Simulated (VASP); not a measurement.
Crystal: ZrBrN.

```
Zr Br N
1.0
     3.61974    0.00000    0.00000
     0.00000    4.11929    0.00000
     0.00000    0.00000    9.02239
Zr Br N
2 2 2
Direct
  0.50000 0.00000 0.90199
  0.00000 0.50000 0.09801
  0.50000 0.50000 0.32986
  0.00000 0.00000 0.67014
  0.50000 0.50000 0.96949
  0.00000 0.00000 0.03051
```

The cell is a database's computed one.

| Property | Result |
| --- | --- |
| Program | VASP 6.6.1 |
| Task | relaxation of cell and atoms |
| Functional | RPBE |
| Dispersion | D4 |
| Potentials or basis | VASP PAW PBE potentials, release 64 (Zr_sv, Br, N) |
| Cutoff | 600 eV |
| k mesh | 5 × 5 × 3 |
| Occupations | fermi-dirac, width 0.05 eV |
| Spin | no spin polarisation |

At the start: pressure -0.9 GPa; volume 22.42 Å³/atom.

Task: How do energy, volume and symmetry change on relaxing?

Result: Over 22 steps the energy falls by 2.1 meV/atom and the volume is 21.56 Å³/atom (-3.8 %); space group Pmmn (No. 59, to 0.05 Å).

Step by step:
```csv
step,energy change (eV),largest force (eV/Å),pressure (GPa),volume (Å³)
1,0.0000,0.1293,-0.94,134.53
2,0.0015,0.3102,1.10,131.99
3,-0.0044,0.0717,-0.01,133.34
4,-0.0052,0.0540,-0.03,133.18
5,-0.0052,0.0648,-0.07,132.88
6,-0.0054,0.0500,-0.05,133.02
7,-0.0061,0.0611,-0.03,132.81
8,-0.0071,0.1078,0.03,132.18
9,-0.0072,0.1431,0.06,131.93
10,-0.0075,0.1376,0.07,131.86
11,-0.0082,0.1215,0.08,131.64
12,-0.0095,0.0894,0.09,131.20
13,-0.0109,0.0413,0.13,130.32
14,-0.0111,0.0500,0.17,129.89
15,-0.0119,0.0354,-0.03,129.87
16,-0.0118,0.0473,-0.38,129.84
17,-0.0121,0.0377,-0.20,129.86
18,-0.0125,0.0253,-0.05,129.55
19,-0.0126,0.0268,0.03,129.39
20,-0.0126,0.0228,0.01,129.40
21,-0.0127,0.0216,-0.06,129.43
22,-0.0128,0.0073,-0.02,129.37
```

Final structure:
```xyz
6
Lattice="3.6127 0.0000 0.0000 0.0000 4.0949 0.0000 0.0000 0.0000 8.7449" Properties=species:S:1:pos:R:3 pbc="T T T"
Zr    1.8064    0.0000    7.8605
Zr    0.0000    2.0475    0.8845
Br    1.8064    2.0475    2.9744
Br    0.0000    0.0000    5.7705
N     1.8064    2.0475    8.4697
N     0.0000    0.0000    0.2752
```

Caveat: the PAW data sets were made with another functional, which shifts forces and pressure a little.

Cost: the RPBE+D4 cell relaxation behind this (6 atoms in its input) needed 18 min of wall time on one MPI rank of AMD EPYC 7R43 (Zen 3). Launch command: `mpirun -np 1 vasp_std > vasp.out`. The host was shared, so the time is rough.
